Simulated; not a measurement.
Bulk crystal (Ti) after relaxation:

```
Ti
1.0
     2.90044    0.00000    0.00000
    -1.45022    2.51185    0.00000
     0.00000    0.00000    4.59099
Ti
2
Direct
  0.33333 0.66667 0.25000
  0.66667 0.33333 0.75000
```

Miller indices refer to the conventional cell of P6_3/mmc (No. 194), a = 2.900 Å, b = 2.900 Å, c = 4.591 Å, α = 90.00°, β = 90.00°, γ = 120.00°.

Level of theory: DFT PBEsol, scalar-relativistic, plane waves, PAW. Cutoff 420 eV, Gaussian smearing of 0.10 eV, no spin polarisation. A dipole correction acts along the normal.

A relaxed slab with low-index faces, about a nanometre thick, has these properties:

* Surface energy (mean of both faces): 2.17 J/m²
* Work function: 4.51 eV

Task: Which low-index plane was cut?

Result: The (001) plane.

Cost: 4 of the runs behind this (inputs of 2 to 6 atoms) took 1.2 to 55 s of wall time each, on one thread of Intel Xeon 6975P-C (Granite Rapids) or Intel Xeon Platinum 8488C (Sapphire Rapids). The hosts were shared, and the program was a development build.
